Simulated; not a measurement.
**Bands of LuN**

```
CELL_PARAMETERS angstrom
0.00000 2.38300 2.38300
2.38300 0.00000 2.38300
2.38300 2.38300 0.00000
ATOMIC_POSITIONS crystal
Lu 0.00000 0.00000 0.00000
N 0.50000 0.50000 0.50000
```

Atom numbers follow the list: Lu1, N2.

The geometry is COD entry 9008670, unchecked; take it as a test cell.

All numbers below come from an electronic-structure code, DFT, PBE, all-electron LAPW, Dirac equation with spin-orbit coupling.

Numerical set-up: a Γ-centred 11×11×11 k mesh, Fermi–Dirac smearing of 0.01 eV, basis error target 0.25 meV/atom, no spin polarisation.

Points in fractions of the reciprocal vectors of this cell: Γ (0, 0, 0), X (0.5, 0, 0.5), U (0.625, 0.25, 0.625), K (0.375, 0.375, 0.75), L (0.5, 0.5, 0.5), W (0.5, 0.25, 0.75). The path joins them by straight lines in the order Γ–X–U–K–Γ–L–W–X; legs that retrace an earlier one aren't tabulated. Energies are in eV from the Fermi level.

Question: List the levels at X between -20 and 5 eV.

Answer: -13.10 (×2), -4.20 (×2), -4.09 (×2), -4.08 (×2), -2.94 (×2), -2.61 (×2), -2.56 (×2), -2.56 (×2), -2.41 (×2), -0.60 (×2), -0.52 (×2), -0.05 (×2).

Question: List the levels at K between -20 and 5 eV.

Answer: -12.68 (×2), -4.19 (×2), -4.09 (×2), -4.08 (×2), -3.22 (×2), -2.67 (×2), -2.59 (×2), -2.57 (×2), -2.47 (×2), -2.29 (×2), -1.52 (×2), 2.48 (×2).

Question: List the levels at L between -20 and 5 eV.

Answer: -11.93 (×2), -5.21 (×2), -4.09 (×2), -4.08 (×2), -4.04 (×2), -2.74 (×2), -2.70 (×2), -2.60 (×2), -2.57 (×2), -2.53 (×2), -2.51 (×2).

Question: What is the band gap?

Answer: None at this level of theory (metallic, semimetallic, or a small gap that the functional closes).

Time and hardware: the run behind this (2 atoms in its input) took 2.8 min (wall time) on one thread (processor not recorded). The program was a development build.
